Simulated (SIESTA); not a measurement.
A run of SIESTA 5.4.2 is set up as follows.

Sn.fdf

```
SystemName                      Sn
SystemLabel                     Sn
NumberOfSpecies                 1
NumberOfAtoms                   2
%block ChemicalSpeciesLabel
  1  50 Sn
%endblock ChemicalSpeciesLabel

UseStructFile                   true

%block kgrid.MonkhorstPack
    6   0   0  0.0
    0   6   0  0.0
    0   0   6  0.0
%endblock kgrid.MonkhorstPack
XC.Functional                   GGA
XC.Authors                      PBE
PAO.BasisSize                   DZP
PAO.EnergyShift                 0.003 Ry
Mesh.Cutoff                     500 Ry
OccupationFunction              FD
ElectronicTemperature           0.05 eV
MaxSCFIterations                120
SCF.MustConverge                false
SCF.Mixer.Method                Pulay
SCF.Mixer.Weight                0.25
SCF.Mixer.History               8
SCF.DM.Tolerance                5.0e-05
SCF.H.Tolerance                 1.0e-03 eV
WriteForces                     true
Charge.Mulliken                 end
Charge.Hirshfeld                end
Charge.Voronoi                  end
SaveRho                         true
SaveElectrostaticPotential      true
MD.TypeOfRun                    Broyden
MD.Steps                        40
MD.MaxForceTol                  0.02 eV/Ang
MD.MaxDispl                     0.1 Ang
WriteCoorStep                   true
AtomCoorFormatOut               Fractional
MD.VariableCell                 true
MD.MaxStressTol                 0.1 GPa
Target.Pressure                 20 GPa
%block PAO.Basis
  Sn 4
  n=5 0 2
    6.432 0.000
  n=5 1 2
    8.686 0.000
  n=4 2 2
    3.759 0.000
  n=5 2 1
    8.686
%endblock PAO.Basis
```

Sn.STRUCT_IN

```
  -2.9401404553     2.9401404553     1.5993019889
   2.9401404553    -2.9401404553     1.5993019889
   2.9401404553     2.9401404553    -1.5993019889
2
1  50    0.0000000000     0.0000000000     0.0000000000
1  50    0.7500000000     0.2500000000     0.5000000000
```

Potentials or basis: PseudoDojo 0.4 standard (PBE files), DZP (energy shift 0.003 Ry; two zetas on semicore shells).

Launch:

```sh
$ siesta < Sn.fdf > Sn.out 2>&1
```

Q: What does it give for the band gap on the k mesh?

A: None (metal or under the smearing width).

Q: Estimate the relaxed volume.

A: 22.55 Å³/atom.

Q: Predict the relaxed cell.

A: a = 4.183 Å, b = 4.183 Å, c = 4.182 Å, α = 97.10°, β = 97.10°, γ = 138.83°.

Step by step:
| step | energy change (eV) | largest force (eV/Å) | pressure (GPa) | volume (Å³) |
| --- | --- | --- | --- | --- |
| 1 | 0.0000 | 0.0000 | 2.20 | 55.30 |
| 2 | 0.0131 | 0.0001 | 3.13 | 54.47 |
| 3 | 0.8040 | 0.0008 | 24.62 | 43.75 |
| 4 | 1.3143 | 0.0011 | 35.67 | 40.98 |
| 5 | 8.9415 | 0.0080 | 196.08 | 27.91 |
| 6 | -0.0104 | 0.0004 | 1.23 | 56.38 |
| 7 | 0.1127 | 0.0007 | 7.31 | 51.27 |
| 8 | 0.0043 | 0.0008 | 2.51 | 55.02 |
| 9 | 0.0541 | 0.0007 | 5.06 | 52.84 |
| 10 | 0.0541 | 0.0006 | 5.06 | 52.84 |
| 11 | 0.1660 | 0.0018 | 8.88 | 50.20 |
| 12 | 0.6704 | 0.0018 | 21.32 | 44.62 |
| 13 | 0.5729 | 0.0003 | 19.25 | 45.40 |
| 14 | 0.6319 | 0.0005 | 20.47 | 44.92 |
| 15 | 0.6055 | 0.0002 | 19.94 | 45.13 |
| 16 | 0.6160 | 0.0001 | 20.14 | 45.04 |
| 17 | 0.6101 | 0.0001 | 20.02 | 45.09 |

Caveat: the k mesh is coarse (spacing up to 0.37 Å⁻¹), so the values aren't converged; the volume moved by over 15 %; the basis of atomic orbitals isn't converged, which shifts pressures, moduli and gaps.

The PBE cell relaxation behind this (2 atoms in its input) took 15 min of wall time on one thread of Intel Xeon 6975P-C (Granite Rapids). The host was shared with other jobs, which can slow a run.
